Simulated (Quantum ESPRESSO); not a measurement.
MoPt under changes of volume

One of the cells (15.605 Å³/atom); the others are scaled copies at fixed shape and fractional positions:

```xyz
2
Lattice="2.8215 0.0000 0.0000 -1.4107 2.4435 0.0000 0.0000 0.0000 4.5271" Properties=species:S:1:pos:R:3 pbc="T T T"
Pt    0.0000    1.6290    2.2635
Mo    1.4107    0.8145    0.0000
```

The cell comes from a database or a generator and needn't be the stable form of this composition.

```yaml
Program: Quantum ESPRESSO 7.5
Functional: r2SCAN
Potentials_or_basis: SG15 PBE 1.2
Cutoff: 952 eV
Density_cutoff: 3810 eV
k_mesh: 7 × 7 × 4
Occupations: fermi-dirac, width 0.05 eV
Spin: no spin polarisation
```

| volume (Å³/atom) | energy over the lowest point (meV/atom) | pressure (GPa) |
| --- | --- | --- |
| 14.669 | 18.82 | 11.6 |
| 14.981 | 3.03 | 4.7 |
| 15.293 | 0.00 | -1.5 |
| 15.605 | 8.31 | -7.0 |
| 15.917 | ? | ? |
| 16.230 | 53.97 | -16.2 |
| 16.542 | 89.17 | -20.0 |

Question: What does the run at 15.917 Å³/atom give?

Answer: Energy over the lowest point 26.69 meV/atom; pressure -11.9 GPa.

Worked out: A Birch-Murnaghan fit of order 3 (a polynomial in V^(-2/3)) to the other rows has its minimum at 15.22 Å³/atom with B0 = V·E''(V) = 292 GPa and B' = 4.8 at fixed shape and positions, which overstates the stiffness. It gives 26.63 meV/atom at 15.917 Å³/atom, against the run's 26.69, and -dE/dV = -11.8 GPa, against -11.9.

Energies are extrapolated to zero smearing.

Caveats: all runs use coarse meshes; the potentials were made for another functional, which shifts forces and pressure.

Timing: 7 timed runs behind this (r2SCAN single point; inputs of 2 atoms) took 2.6 to 2.9 min of wall time each (median 2.7 min), on 2 MPI ranks of Arm Neoverse V2. Launch command: `OMP_NUM_THREADS=1 mpirun -n 2 pw.x -nk 2 -in pw.in > pw.out`. The hosts were shared with other jobs, which can slow a run.
